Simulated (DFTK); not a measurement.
# ZrS2 (P-3m1) in DFTK: notebook, part 2 of 2

DFTK 0.8.2. Earlier steps stand in the parts before.

**6. Band structure, WC**

Input file run.jl:

```julia
using DFTK
using PseudoPotentialData
using Unitful, UnitfulAtomic
using LinearAlgebra, Printf
include("save.jl")
disable_threading()

# lattice vectors are the columns
lattice = austrip(1u"Å") * [  3.6913825498  -1.8456912749            0.0;
                      0.0   3.1968310632            0.0;
                      0.0            0.0     6.04107701]
symbols   = [:Zr, :S, :S]
positions = [[0.0, 0.0, 0.0],
             [0.3333333333, 0.6666666667, 0.23790997],
             [0.6666666667, 0.3333333333, 0.76209003]]
pseudopotentials = Dict(:S => "S.upf", :Zr => "Zr.upf")
elements = Dict(s => ElementPsp(s, pseudopotentials; rcut=10.0) for s in unique(symbols))
atoms    = [elements[s] for s in symbols]

build_model(lattice, positions; symmetries=true) =
    model_DFT(lattice, atoms, positions;
              functionals=[:gga_x_wc, :gga_c_pbe],
              temperature=austrip(0.05u"eV"),
              smearing=Smearing.FermiDirac(),
              symmetries)
Ecut  = 45.0  # hartree
kgrid = [6, 6, 4]
tol   = 1e-6
to_GPa = ustrip(uconvert(u"GPa", 1u"hartree/bohr^3"))

model = build_model(lattice, positions)
basis = PlaneWaveBasis(model; Ecut, kgrid)
display(basis)
scfres = self_consistent_field(basis;
                               tol,
                               nbandsalg=AdaptiveBands(model; n_bands_converge=17))
display(scfres.energies)
@printf "Fermi level: %.6f eV\n" ustrip(auconvert(u"eV", something(scfres.εF, NaN)))
forces = compute_forces_cart(scfres)
println("Forces (eV/Å)")
for (s, f) in zip(symbols, forces)
    @printf "%-3s %12.6f %12.6f %12.6f\n" s ustrip.(auconvert.(u"eV/Å", f))...
end
stress = compute_stresses_cart(scfres)
println("Stress (GPa)")
display(round.(stress * to_GPa; digits=4))
println("Levels at the first k-point (eV): ", round.(ustrip.(auconvert.(u"eV", scfres.eigenvalues[1][1:scfres.n_bands_converge])); digits=4))
save_scf!(scfres; forces, stress)

points = Dict("G" => [0.0, 0.0, 0.0], "A" => [0.0, 0.0, 0.5], "H" => [0.3333333333, 0.3333333333, 0.5], "K" => [0.3333333333, 0.3333333333, 0.0], "L" => [0.5, 0.0, 0.5], "M" => [0.5, 0.0, 0.0])
segments = [("G", "M", 6), ("M", "K", 4), ("K", "G", 7), ("G", "A", 3), ("A", "L", 6), ("L", "H", 4), ("H", "A", 7), ("L", "M", 3), ("K", "H", 3)]
kcoords = vcat([[points[a] + t * (points[b] - points[a]) for t in range(0, 1, n)] for (a, b, n) in segments]...)
bands = compute_bands(scfres, ExplicitKpoints(kcoords); n_bands=19, tol=1e-5)
for (k, ε) in zip(bands.basis.kpoints, bands.eigenvalues)
    @printf "%d %8.4f %8.4f %8.4f " k.spin k.coordinate...
    println(join([@sprintf("%9.4f", e) for e in ustrip.(auconvert.(u"eV", ε .- scfres.εF))]))
end
results["band_energies"] = rows(bands.eigenvalues); results["band_kpoints"] = rows(kcoords)
```

Potentials or basis: SG15 1.2 (PBE).

The run is started by

```sh
> julia --threads=1 run.jl  # save.jl only writes the numbers to a file and isn't shown; printed stress counts tension as positive
```

Standard output:

```text
PlaneWaveBasis discretization:

    Ecut                 : 45.0 Ha
    fft_size             : (45, 45, 72), 145800 total points
    kgrid                : MonkhorstPack([6, 6, 4])
    num.   red. kpoints  : 144
    num. irred. kpoints  : 24

    Discretized Model(gga_x_wc+gga_c_pbe, 3D):
        lattice (in Bohr)    : [6.9757    , -3.48785  , 0         ]
                               [0         , 6.04114   , 0         ]
                               [0         , 0         , 11.416    ]
        unit cell volume     : 481.08 Bohr³

        atoms                : S₂Zr
        atom potentials      : ElementPsp(:Zr, "Zr.upf")
                               ElementPsp(:S, "S.upf")
                               ElementPsp(:S, "S.upf")

        num. electrons       : 24
        spin polarization    : none
        temperature          : 0.0018375 Ha
        smearing             : DFTK.Smearing.FermiDirac()

        terms                : Kinetic()
                               AtomicLocal()
                               AtomicNonlocal()
                               Ewald(nothing)
                               PspCorrection()
                               Hartree()
                               Xc(gga_x_wc, gga_c_pbe)
                               Entropy()
n     Energy            log10(ΔE)   log10(Δρ)   Diag
---   ---------------   ---------   ---------   ----
  1   -67.94236139709                   -0.79    6.5
  2   -67.99438622502       -1.28       -1.22    2.0
  3   -68.00011815308       -2.24       -1.71    3.3
  4   -68.00024010249       -3.91       -2.72    1.6
  5   -68.00025189563       -4.93       -2.94    4.3
  6   -68.00025266012       -6.12       -3.51    1.5
  7   -68.00025277636       -6.93       -4.39    2.9
  8   -68.00025278022       -8.41       -4.76    3.3
  9   -68.00025278066       -9.36       -5.51    2.1
 10   -68.00025278068      -10.68       -6.08    3.5
Energy breakdown (in Ha):
    Kinetic             21.3868873
    AtomicLocal         -62.0703031
    AtomicNonlocal      10.8746439
    Ewald               -46.6085509
    PspCorrection       0.7968876
    Hartree             17.9516616
    Xc                  -10.3314790
    Entropy             -0.0000002

    total               -68.000252780680
Fermi level: 5.972599 eV
Forces (eV/Å)
Zr     -0.000000     0.000000     0.000000
S      -0.000000     0.000000    -0.066536
S       0.000000    -0.000000     0.066536
Stress (GPa)
3×3 StaticArraysCore.SMatrix{3, 3, Float64, 9} with indices SOneTo(3)×SOneTo(3):
 2.2635  0.0     0.0
 0.0     2.2635  0.0
 0.0     0.0     0.7409
Levels at the first k-point (eV): [-43.4102, -21.4647, -21.3147, -21.3147, -7.0957, -5.6738, 1.2289, 2.7067, 2.7067, 5.4174, 5.4174, 5.4474, 7.0287, 7.0287, 7.8681, 10.5109, 10.5109]
1   0.0000   0.0000   0.0000  -49.3828 -27.4373 -27.2873 -27.2873 -13.0683 -11.6464  -4.7437  -3.2659  -3.2659  -0.5552  -0.5552  -0.5252   1.0560   1.0560   1.8955   4.5383   4.5383   5.0890   5.2843
1   0.1000   0.0000   0.0000  -49.3811 -27.4320 -27.3121 -27.2926 -12.9662 -11.6722  -4.6076  -3.3736  -3.2019  -1.2163  -0.8421  -0.4750   1.1517   1.3920   2.0067   4.1697   4.4968   5.5422   6.0678
1   0.2000   0.0000   0.0000  -49.3767 -27.4186 -27.3758 -27.3064 -12.6904 -11.7366  -4.2393  -3.5396  -3.0525  -2.3936  -1.2962  -0.6138   1.0554   1.9524   2.3155   4.1393   4.5193   6.5080   7.2274
1   0.3000   0.0000   0.0000  -49.3712 -27.4548 -27.4002 -27.3234 -12.3422 -11.7934  -4.0044  -3.4442  -3.3097  -2.9336  -1.5839  -1.1612   0.8612   2.3703   2.6939   4.6250   4.7643   6.9213   7.8402
1   0.4000   0.0000   0.0000  -49.3667 -27.5165 -27.3865 -27.3371 -12.1261 -11.7394  -4.5369  -3.3183  -2.9765  -2.9214  -1.8366  -1.6558   0.7109   2.6271   2.9493   5.0847   5.1241   6.6222   7.2520
1   0.5000   0.0000   0.0000  -49.3650 -27.5398 -27.3812 -27.3423 -12.0949 -11.6564  -4.8113  -3.0754  -2.9382  -2.8609  -2.1550  -1.6509   0.6538   2.7276   2.9845   5.2257   5.4382   6.1154   7.3592
[... 35 lines left out ...]
1   0.3333   0.3333   0.2500  -49.3628 -27.4607 -27.4607 -27.3751 -11.8063 -11.8063  -3.8594  -3.8594  -3.7233  -2.3495  -2.3495  -2.1191   1.7106   2.5359   2.5359   4.7582   4.7582   7.4742   8.6130
1   0.3333   0.3333   0.5000  -49.3628 -27.4607 -27.4607 -27.3752 -11.8074 -11.8074  -3.9199  -3.9199  -3.5642  -2.3566  -2.2330  -2.2330   1.7594   2.4124   2.4124   5.0347   5.0347   7.6387   8.0533
```

Hardware: 1 thread of Intel Xeon Platinum 8259CL at 2.50GHz (Skylake/Cascade Lake), shared host.

What came out:

| Property | Result |
| --- | --- |
| Free energy | -1850.3811 eV |
| Pressure | -1.8 GPa |
| Largest force | 0.067 eV/Å |
| Band gap on the k mesh | 1.00 eV, indirect (least direct gap 1.58 eV) |
| Band gap along the path | 0.96 eV, indirect (least direct gap 1.58 eV) |

Forces on the atoms (eV/Å):
```
Zr   0.000  0.000  0.000
S    0.000  0.000 -0.067
S    0.000  0.000  0.067
```

Stress tensor (GPa, compression positive):
```
-2.26  0.00  0.00
 0.00 -2.26  0.00
 0.00  0.00 -0.74
```

Levels at the corners of the path, in eV from the valence-band top:
```
point  band 8  band 9  band 10  band 11  band 12  band 13  band 14  band 15  band 16  band 17
    Γ   -2.79   -2.79    -0.08    -0.08    -0.05     1.53     1.53     2.37     5.01     5.01
    M   -2.60   -2.46    -2.39    -1.68    -1.18     1.13     3.20     3.46     5.70     5.91
    K   -3.31   -3.31    -2.00    -2.00    -1.44     2.13     3.15     3.15     4.98     4.98
    Γ   -2.79   -2.79    -0.08    -0.08    -0.05     1.53     1.53     2.37     5.01     5.01
    A   -2.76   -2.76    -1.62    -0.18    -0.18     1.50     1.50     2.69     5.31     5.31
    L   -3.11   -2.58    -2.23    -0.98    -0.80     0.96     3.20     3.46     5.30     5.74
    H   -3.44   -3.09    -1.88    -1.76    -1.76     2.23     2.89     2.89     5.51     5.51
    A   -2.76   -2.76    -1.62    -0.18    -0.18     1.50     1.50     2.69     5.31     5.31
    L   -3.11   -2.58    -2.23    -0.98    -0.80     0.96     3.20     3.46     5.30     5.74
    M   -2.60   -2.46    -2.39    -1.68    -1.18     1.13     3.20     3.46     5.70     5.91
    K   -3.31   -3.31    -2.00    -2.00    -1.44     2.13     3.15     3.15     4.98     4.98
    H   -3.44   -3.09    -1.88    -1.76    -1.76     2.23     2.89     2.89     5.51     5.51
```

Caveat: the potentials were made for another functional, which shifts forces and pressure; this functional lacks dispersion, which binds the layers, so the pressure and a relaxed spacing across them are unreliable.

**7. The runs side by side**

```csv
level,gap on the mesh (eV),pressure (GPa),largest force (eV/Å)
PBEsol,1.00,-1.9,0.08
RPBE,1.13,2.4,0.09
BLYP,1.12,4.1,0.26
AM05,1.01,-1.5,0.13
WC,1.00,-1.8,0.07
```

Alike in all rows: task band structure; potentials or basis SG15 1.2 (PBE); no spin polarisation; cell as given; k mesh 6 × 6 × 4; cutoff (eV) 1225; smearing fermi-dirac 0.05 eV.

On the cell as given the gap runs from 0.95 eV (PBEsol) to 1.09 eV (RPBE). The pressure there spans -1.9 GPa (PBEsol) to 4.1 GPa (BLYP); a positive pressure means that this level wants a larger cell, a negative one a smaller.

Caveats: the potentials were made for another functional, which shifts forces and pressure; this functional lacks dispersion, which binds the layers, so the pressure and a relaxed spacing across them are unreliable.

Total energies depend on the potentials used, so only differences within one code and one set of settings carry meaning.

**8. Comparison with measurements**

Step 2. A measured gap of ZrS2 is 1.68 eV (indirect; quoted in “Stress-Tuned Optical Transitions in Layered 1T-MX2 (M= Hf, Zr, Sn; X= S, Se) Crystals”, 2022, arxiv:2210.12074); the calculated 0.95 eV misses it by -0.73 eV. Spin-orbit coupling on Zr is left out. The value is that of PBEsol, without temperature or zero-point motion. Semilocal functionals fall short of measured gaps as a rule. The cell is a database's relaxed one, not the measured one, which moves gaps too.

Step 3. A measured gap of ZrS2 is 1.68 eV (indirect; quoted in “Stress-Tuned Optical Transitions in Layered 1T-MX2 (M= Hf, Zr, Sn; X= S, Se) Crystals”, 2022, arxiv:2210.12074); the calculated 1.09 eV misses it by -0.59 eV. Spin-orbit coupling on Zr is left out. The value is that of RPBE, without temperature or zero-point motion. Semilocal functionals fall short of measured gaps as a rule. The cell is a database's relaxed one, not the measured one, which moves gaps too.

Step 4. Measured gap of ZrS2: 1.68 eV (indirect; quoted in “Stress-Tuned Optical Transitions in Layered 1T-MX2 (M= Hf, Zr, Sn; X= S, Se) Crystals”, 2022, arxiv:2210.12074). This calculation gives 1.07 eV (-0.61 eV). Spin-orbit coupling on Zr is left out. The value is that of BLYP, without temperature or zero-point motion. Semilocal functionals fall short of measured gaps as a rule. The cell is a database's relaxed one, not the measured one, which moves gaps too.

Step 5. A measured gap of ZrS2 is 1.68 eV (indirect; quoted in “Stress-Tuned Optical Transitions in Layered 1T-MX2 (M= Hf, Zr, Sn; X= S, Se) Crystals”, 2022, arxiv:2210.12074); the calculated 0.97 eV misses it by -0.71 eV. Spin-orbit coupling on Zr is left out. The value is that of AM05, without temperature or zero-point motion. Semilocal functionals fall short of measured gaps as a rule. The cell is a database's relaxed one, not the measured one, which moves gaps too.

Step 6. Against the measured gap of ZrS2, 1.68 eV (indirect; quoted in “Stress-Tuned Optical Transitions in Layered 1T-MX2 (M= Hf, Zr, Sn; X= S, Se) Crystals”, 2022, arxiv:2210.12074), the calculated 0.96 eV is off by -0.72 eV. Spin-orbit coupling on Zr is left out. The value is that of WC, without temperature or zero-point motion. Semilocal functionals fall short of measured gaps as a rule. The cell is a database's relaxed one, not the measured one, which moves gaps too.
